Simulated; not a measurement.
## Calculated gradients around a point defect for Al2O3 with Si replacing Al

Defect: Si replacing Al, cell charge +1, 40 atoms; a supercell of Al2O3 (corundum type, R-3c) built from a measured structure from the Crystallography Open Database (COD), with the ions relaxed around the defect (PBE).

```cif
data_Al15SiO24
_symmetry_space_group_name_H-M 'R3:H'
_symmetry_Int_Tables_number 146
_cell_length_a 9.5210
_cell_length_b 9.5210
_cell_length_c 12.9956
_cell_angle_alpha 90.000
_cell_angle_beta 90.000
_cell_angle_gamma 120.000
loop_
_atom_site_label
_atom_site_type_symbol
_atom_site_symmetry_multiplicity
_atom_site_Wyckoff_symbol
_atom_site_fract_x
_atom_site_fract_y
_atom_site_fract_z
Si Si 3 a 0.0000 0.0000 0.3487
Al2 Al 9 b 0.1653 0.8336 0.6855
Al5 Al 3 a 0.0000 0.0000 0.1439
Al6 Al 9 b 0.1650 0.8317 0.4814
Al9 Al 3 a 0.0000 0.0000 0.6481
Al10 Al 9 b 0.8329 0.1689 0.3144
Al13 Al 3 a 0.0000 0.0000 0.8517
Al14 Al 9 b 0.8322 0.1660 0.5203
O17 O 9 b 0.8198 0.9874 0.5835
O18 O 9 b 0.3199 0.4865 0.5837
O19 O 9 b 0.1486 0.1479 0.2533
O20 O 9 b 0.3189 0.9869 0.5822
O29 O 9 b 0.1688 0.0100 0.4129
O30 O 9 b 0.6809 0.5165 0.4174
O31 O 9 b 0.8470 0.8455 0.7498
O32 O 9 b 0.6811 0.0162 0.4182
```

One atom of each set is listed; the run and its k-mesh use a cell of 40 atoms with edges of 7.00, 7.00, 7.00 Å.

The numbers come from a DFT calculation (PBE, plane waves and PAW, scalar-relativistic, 420 eV cutoff, Γ-centred 3×3×3 k-points, Fermi–Dirac smearing 0.01 eV, cell charge +1).

Conventions: |V_zz| ≥ |V_yy| ≥ |V_xx|, η = (V_xx − V_yy)/V_zz, C_Q = eQV_zz/h.

Moments used: Q(17O) = -25.58 mb; Q(27Al) = 146.6 mb. A dash for C_Q marks nuclei without such a moment.

The last gradient column comes from a run on the pure host: its own cell of 10 atoms at the same lattice, PBE, 7×7×7 k-points, ions relaxed with PBE. Small differences can come from the two k-meshes. Its pressure is 7 GPa.

**Question.** What gradients do the nuclei at and around the defect feel?

**Answer.** The run is not spin-polarised.

| site | atoms alike | distance (Å) | to the next image (Å) | V_zz (10²¹ V/m²) | η | C_Q (MHz) | V_zz (η) in the pure host |
| --- | --- | --- | --- | --- | --- | --- | --- |
| Si | 1 | 0.00 | 7.00 | 0.64 | 0.00 | – | Al 0.56 (0.00) |
| O29 | 3 | 1.77 | 5.44 | 6.41 | 0.80 | -3.97 | -3.88 (0.51) |
| O19 | 3 | 1.88 | 5.33 | -4.73 | 0.78 | 2.92 | -3.88 (0.51) |
| Al5 | 1 | 2.66 | 5.75 | 1.00 | 0.00 | 3.54 | 0.56 (0.00) |
| Al10 | 3 | 2.81 | 5.50 | 0.64 | 0.62 | 2.27 | 0.56 (0.00) |
| Al6 | 3 | 3.24 | 5.41 | 0.79 | 0.83 | 2.81 | 0.56 (0.00) |
| O32 | 3 | 3.24 | 4.62 | -3.55 | 0.50 | 2.20 | -3.88 (0.51) |
| Al14 | 3 | 3.46 | 3.54 | 1.83 | 0.34 | 6.49 | 0.56 (0.00) |
| O17 | 3 | 3.47 | 4.41 | -3.69 | 0.59 | 2.28 | -3.88 (0.51) |
| O20 | 3 | 3.55 | 4.34 | -4.22 | 0.64 | 2.61 | -3.88 (0.51) |
| O30 | 3 | 3.83 | 4.15 | -4.11 | 0.46 | 2.54 | -3.88 (0.51) |
| Al9 | 1 | 3.89 | 5.51 | 0.56 | 0.00 | 1.98 | 0.56 (0.00) |
| O18 | 3 | 4.41 | 5.09 | -3.68 | 0.52 | 2.27 | -3.88 (0.51) |
| Al13 | 1 | 5.89 | 5.89 | 0.50 | 0.00 | 1.78 | 0.56 (0.00) |

The nearest sites are listed, then the nearest (where missing) and the farthest of each element: 14 of 16 sites, with |V_zz| up to 3.96 on the others.

Against the pure host, among the host's own atoms, the gradient tensor moves most on O29 at 1.77 Å, by 4.28 along its most changed direction (V_zz from -3.88 to 6.41, now along another axis); on Al13, the farthest listed (5.89 Å), it moves by 0.05. On O29 and Al14 the largest value lies along another axis than in the host, so the two V_zz can't be compared directly.

The impurity has 6 O at 1.77–1.88 Å.

The defect repeats with the cell of 40 atoms, so it feels its images. Al14, O30 and Al13 lie about as near to a second image as to the first, so V_zz and η there (zeros too) aren't those beside a lone defect. The relaxation keeps the site symmetry 3 of the start, so the impurity can move only along its axis; a start off the site could end lower. A uniform background compensates the cell's charge. The cell keeps the host's lattice, and with the defect in it the PBE pressure is 8 GPa (in a charged cell this depends on the convention for the mean potential).

The relaxation (5 steps) took 71 s of wall time (71 s of CPU time) and 0.82 GiB at its peak, on 1 thread of Intel Xeon 6975P-C (Granite Rapids) (x86_64; 48 cores open to the job, memory cap 3.0 GiB, no GPU), a shared host with a load of 0.3 a core.
